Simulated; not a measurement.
# WN: trial inputs, part 2 of 2

Aim: change settings of a sound input for WN at random, sound and unsound, see how each run ends, and step back from each failure until it runs.

DFT PBE, scalar-relativistic, plane waves, PAW for the reference; the trials change it, as their inputs show. The steps go on from the part before.

These settings were drawn at random to show what each does; none of the numbers is a converged property of the crystal.

The input of step 2, to which the differences refer:

```yaml
crystal:
  lattice:
    - [2.8760344277, 0.0, 0.0]
    - [-1.4380172138, 2.4907188765, 0.0]
    - [0.0, 0.0, 2.908033]
  atoms:
    - { symbol: W, position: [0.0, 0.0, 0.5] }
    - { symbol: "N", position: [0.66666667, 0.33333333, 0.0] }
basis:
  ecutwfc: 420
kpoints:
  mp_grid: { grid: [6, 6, 6] }
hamiltonian:
  xc: pbe
scf:
  occupations: { method: gaussian, width: 0.1 }
output:
  forces: true
  stress: true
  eigenvalues: true
```

### 7 Trial 5

input.yaml: that of step 2 with these lines changed.

```diff
@@ -7,7 +7,9 @@
     - { symbol: W, position: [0.0, 0.0, 0.5] }
-    - { symbol: "N", position: [0.66666667, 0.33333333, 0.0] }
+    - { symbol: "N", position: [0.6666666667, 0.3333333333, 0.0] }
 basis:
   ecutwfc: 420
+  precision: f64
 kpoints:
-  mp_grid: { grid: [6, 6, 6] }
+  mp_grid: { kspacing: 1.2 }
+  band_path: { path: [[0, 0, 0], [0.5, 0, 0], [0.5, 0.5, 0.5]], npoints: 8 }
 hamiltonian:
```

On the command line:

```bash
> dft run input.yaml --threads 1 --pin off --max-ram 1331MiB --backend cpu --events-out ev --progress --plain --runs-dir out
```

What it wrote (excerpt; [...] marks lines left out):

```text
Warning: RAYON_NUM_THREADS=1 ignored (pool sized by the plan → 1); use --threads N
[...]
Pseudopotentials: kind: paw
Pseudopotential: W, paw, valence charge 14, recommended cutoff 420 eV (normal), W.paw
Pseudopotential: N, paw, valence charge 5, recommended cutoff 420 eV (normal), N.paw
Functional definition: PBE
[...]
Crystal: 2 atoms, lattice volume = 20.831 Å³
Basis set: ecut = 420 eV, 405 PW (Γ), exchange–correlation on 40×40×40 points (8 copies of the dense FFT grid, shifted against one another)
Bands: 14, of which v1, the nominal top of the filled ones, is band 10 counted from 1 (9 counted from 0)
Symmetry: 12 space group operations
Space group: P-6m2 (ITA 187), of the structure as read, at distance tolerance 2.8e-5 Å
k-points: 6 of 18 (time reversal used)
[...]
SCF iter   1: F=—  HF=-10768.485356 eV  |F-HF|=—  |Δ(HF+E_count)|=         —  Δρ=1.23e-2  dr2=2.77e-2  ethr=1.77e-3  ⟨swp⟩=5.2  Hψ=411  notcnv=0
[...]
SCF iter   6: F=-10768.479707 eV  HF=-10768.479707 eV  |F-HF|=8.29e-10  |Δ(HF+E_count)|=   8.91e-9  Δρ=5.67e-6  dr2=3.33e-9  ethr=5.26e-10  ⟨swp⟩=6.8  Hψ=375  notcnv=0
[...]
NSCF: frozen V_eff on 17 k-points
SCF converged after 6 iterations
Free energy (F): -10768.479707 eV
[...]
E sigma→0 (E₀):  -10768.472478 eV
Entropy (-TS):   -0.014456 eV (-7.228 meV/atom)
Fermi energy:    22.921207 eV
[...]
--- Forces (eV/Å), atoms counted from 1 ---
  atom   1  W      0.00000000     0.00000000     0.00000000
  atom   2  N     -0.00000000     0.00000000     0.00000000
[...]
--- Stress (GPa, compression-positive) ---
        7.735731       0.000000       0.000000
        0.000000       7.735731       0.000000
        0.000000       0.000000      -7.654514
  P = ⅓ Tr σ = 2.6056 GPa (26.056 kbar)
--- Band table (eV; the first three rows and the last of 6) ---
  k-point 0: bands = ["-53.3703", "-17.6225", "-17.1595", "-17.1595", "3.2323", "16.1529", "16.5471", "16.5471", "18.0828", "23.5854", "23.7384", "23.7384", "24.0482", "24.0482"]
[...]
```

Run time: 1.8 s. Hardware: 1 thread of an x86-64 CPU, shared host; peak memory 0.28 GiB.

The run converges in 6 SCF iterations on 6 irreducible k-points: energy 229 meV per atom above the reference, pressure 2.61 GPa, no gap on the mesh.

### 8 Trial 6

input.yaml: that of step 2 with these lines changed.

```diff
@@ -7,3 +7,4 @@
     - { symbol: W, position: [0.0, 0.0, 0.5] }
-    - { symbol: "N", position: [0.66666667, 0.33333333, 0.0] }
+    - { symbol: "N", position: [0.6666666667, 0.3333333333, 0.0] }
+total_charge: 0.25
 basis:
@@ -15,3 +16,4 @@
 scf:
-  occupations: { method: gaussian, width: 0.1 }
+  occupations: { method: fixed }
+  max_iter: 40
 output:
```

On the command line:

```bash
> dft run input.yaml --threads 1 --pin off --max-ram 1331MiB --backend cpu --events-out ev --progress --plain --runs-dir out
```

What it wrote:

```text
Error: inconsistent input (total_charge, scf.occupations.method): 0.25 gives a fractional electron count (18.750) which fixed/explicit occupations and the σ = 0 step fill (a smearing width below the step floor) cannot realise — use a smearing method with a finite width, such as fermi_dirac, or give a charge that leaves a whole count
```

Run time: 0.19 s. Hardware: 1 thread, shared host; peak memory 0.08 GiB.

The program refuses the input.

### 9 Trial 6, with the occupations set back

input.yaml: that of step 8 with these lines changed.

```diff
@@ -16,3 +16,3 @@
 scf:
-  occupations: { method: fixed }
+  occupations: { method: gaussian, width: 0.1 }
   max_iter: 40
```

On the command line:

```bash
> dft run input.yaml --threads 1 --pin off --max-ram 1331MiB --backend cpu --events-out ev --progress --plain --runs-dir out
```

What it wrote (excerpt; [...] marks lines left out):

```text
Warning: RAYON_NUM_THREADS=1 ignored (pool sized by the plan → 1); use --threads N
[...]
Pseudopotentials: kind: paw
Pseudopotential: W, paw, valence charge 14, recommended cutoff 420 eV (normal), W.paw
Pseudopotential: N, paw, valence charge 5, recommended cutoff 420 eV (normal), N.paw
Functional definition: PBE
[...]
Crystal: 2 atoms, lattice volume = 20.831 Å³
Basis set: ecut = 420 eV, 405 PW (Γ), exchange–correlation on 40×40×40 points (8 copies of the dense FFT grid, shifted against one another)
Bands: 14, of which v1, the nominal top of the filled ones, is band 9 counted from 1 (8 counted from 0)
Symmetry: 12 space group operations
Space group: P-6m2 (ITA 187), of the structure as read, at distance tolerance 2.8e-5 Å
k-points: 28 of 216 (time reversal used)
[...]
SCF iter   1: F=—  HF=-10774.582129 eV  |F-HF|=—  |Δ(HF+E_count)|=         —  Δρ=2.84e-2  dr2=1.70e-1  ethr=1.77e-3  ⟨swp⟩=5.1  Hψ=1915  notcnv=0
[...]
SCF iter   6: F=-10774.521617 eV  HF=-10774.521617 eV  |F-HF|=1.47e-10  |Δ(HF+E_count)|=   4.52e-8  Δρ=4.86e-6  dr2=1.97e-9  ethr=5.33e-10  ⟨swp⟩=7.7  Hψ=1771  notcnv=0
[...]
SCF converged after 6 iterations
Free energy (F): -10774.521617 eV
[...]
E sigma→0 (E₀):  -10774.518330 eV
Entropy (-TS):   -0.006575 eV (-3.288 meV/atom)
Fermi energy:    22.260689 eV
[...]
--- Forces (eV/Å), atoms counted from 1 ---
  atom   1  W     -0.00000000     0.00000000     0.00000000
  atom   2  N      0.00000000     0.00000000     0.00000000
[...]
--- Stress (GPa, compression-positive) ---
        4.153684       0.000000       0.000000
        0.000000       4.153684       0.000000
        0.000000       0.000000      -0.602642
  P = ⅓ Tr σ = 2.5682 GPa (25.682 kbar)
--- Band table (eV; the first three rows and the last of 28) ---
  k-point 0: bands = ["-53.4768", "-17.7047", "-17.2394", "-17.2394", "3.1822", "16.2012", "16.4959", "16.4959", "17.9365", "23.6161", "23.7357", "23.7357", "23.9674", "23.9674"]
[...]
```

It took 2.2 s on 1 thread of an x86-64 CPU, shared host; peak memory 0.3 GiB.

The run converges in 6 SCF iterations on 28 irreducible k-points: pressure 2.57 GPa (with the neutralising background of the charged cell), no gap on the mesh.

### 10 Trial 7

The input, input.yaml:

```yaml
crystal:
  lattice:
    - [-1.4380172138, 2.4907188765, 0.0]
    - [2.8760344277, 0.0, 0.0]
    - [0.0, 0.0, 2.908033]
  atoms:
    - { symbol: W, position: [0.0, 0.0, 0.5] }
    - { symbol: "N", position: [0.3333333333, 0.6666666667, 0.0] }
basis:
  ecutwfc: 500
kpoints:
  mp_grid: { grid: [3, 3, 2] }
hamiltonian:
  xc: pbe
scf:
  occupations: { method: marzari }
  max_iter: 81
output:
  forces: true
  stress: true
  eigenvalues: true
```

On the command line:

```bash
> dft run input.yaml --threads 1 --pin off --max-ram 1331MiB --backend cpu --events-out ev --progress --plain --runs-dir out
```

What it wrote:

```text
Error: YAML parse error: error: line 16 column 26: unknown occupation method `marzari` (expected fermi_dirac | gaussian | methfessel_paxton | cold | fixed | tetrahedron | tetrahedron_uncorrected | explicit)
  --> <input>:16:26
   |
14 |   xc: pbe
15 | scf:
16 |   occupations: { method: marzari }
   |                          ^ unknown occupation method `marzari` (expected fermi_dirac | gaussian | methfessel_paxton | cold | fixed | tetrahedron | tetrahedron_uncorrected | explicit)
17 |   max_iter: 81
18 | output:
   |
```

Run time: 0.02 s. Hardware: 1 thread, shared host; peak memory 0.05 GiB.

The program refuses the input.

### 11 Trial 7, with the occupations set back

input.yaml: that of step 10 with these lines changed.

```diff
@@ -15,3 +15,3 @@
 scf:
-  occupations: { method: marzari }
+  occupations: { method: gaussian, width: 0.1 }
   max_iter: 81
```

On the command line:

```bash
> dft run input.yaml --threads 1 --pin off --max-ram 1331MiB --backend cpu --events-out ev --progress --plain --runs-dir out
```

What it wrote (excerpt; [...] marks lines left out):

```text
Warning: RAYON_NUM_THREADS=1 ignored (pool sized by the plan → 1); use --threads N
[...]
Pseudopotentials: kind: paw
Pseudopotential: W, paw, valence charge 14, recommended cutoff 420 eV (normal), W.paw
Pseudopotential: N, paw, valence charge 5, recommended cutoff 420 eV (normal), N.paw
Functional definition: PBE
[...]
Crystal: 2 atoms, lattice volume = 20.831 Å³
Basis set: ecut = 500 eV, 527 PW (Γ), exchange–correlation on 48×48×48 points (8 copies of the dense FFT grid, shifted against one another)
Bands: 14, of which v1, the nominal top of the filled ones, is band 10 counted from 1 (9 counted from 0)
Symmetry: 12 space group operations
Space group: P-6m2 (ITA 187), of the structure as read, at distance tolerance 2.8e-5 Å
k-points: 6 of 18 (time reversal used)
[...]
SCF iter   1: F=—  HF=-10768.490176 eV  |F-HF|=—  |Δ(HF+E_count)|=         —  Δρ=1.25e-2  dr2=2.82e-2  ethr=1.77e-3  ⟨swp⟩=5.2  Hψ=412  notcnv=0
[...]
SCF iter   6: F=-10768.484836 eV  HF=-10768.484836 eV  |F-HF|=6.40e-10  |Δ(HF+E_count)|=   1.05e-8  Δρ=5.65e-6  dr2=3.25e-9  ethr=5.26e-10  ⟨swp⟩=6.8  Hψ=379  notcnv=0
[...]
SCF converged after 6 iterations
Free energy (F): -10768.484836 eV
[...]
E sigma→0 (E₀):  -10768.477608 eV
Entropy (-TS):   -0.014456 eV (-7.228 meV/atom)
Fermi energy:    22.921403 eV
[...]
--- Forces (eV/Å), atoms counted from 1 ---
  atom   1  W      0.00000000     0.00000000     0.00000000
  atom   2  N      0.00000000     0.00000000     0.00000000
[...]
--- Stress (GPa, compression-positive) ---
        7.710673       0.000000       0.000000
       -0.000000       7.710673       0.000000
        0.000000       0.000000      -7.684918
  P = ⅓ Tr σ = 2.5788 GPa (25.788 kbar)
--- Band table (eV; the first three rows and the last of 6) ---
  k-point 0: bands = ["-53.3716", "-17.6227", "-17.1597", "-17.1597", "3.2329", "16.1530", "16.5476", "16.5476", "18.0833", "23.5863", "23.7387", "23.7387", "24.0486", "24.0486"]
[...]
```

Wall time 1.1 s (1 thread of an x86-64 CPU, shared host); peak memory 0.28 GiB.

The run converges in 6 SCF iterations on 6 irreducible k-points: energy 226 meV per atom above the reference, pressure 2.58 GPa, no gap on the mesh.

### 12 The trials side by side

This closing draws on all 2 parts.

| trial | keys drawn | first outcome | set back | last run, energy against the reference (per atom) | its CPU time |
| --- | --- | --- | --- | --- | --- |
| 1 | the dispersion correction, the wavefunction cutoff, the mixing | converged | none | n/a | 2.2 s |
| 2 | the charge, the k-points, the grid and accuracy keys | converged | none | n/a | 4.3 s |
| 3 | the charge, the k-points | converged | none | n/a | 1.4 s |
| 4 | the wavefunction cutoff, the mixing, the occupations | converged | none | 13.53 eV | 1.1 s |
| 5 | the k-points, the task, the grid and accuracy keys | converged | none | 229 meV | 1.8 s |
| 6 | the charge, the SCF limits, the occupations | refused | the occupations | n/a | 2.2 s |
| 7 | the structure, the wavefunction cutoff, the k-points, the occupations | refused | the occupations | 226 meV | 1.1 s |

Of the 7 drawn inputs in this table 5 converged at once. Energies (at zero smearing) are compared only where functional, U, dispersion, potentials, charge, fields and number of atoms are the reference's. The inputs are trials, many of them unsound on purpose. Their numbers show the effect of the settings and aren't properties of the material.
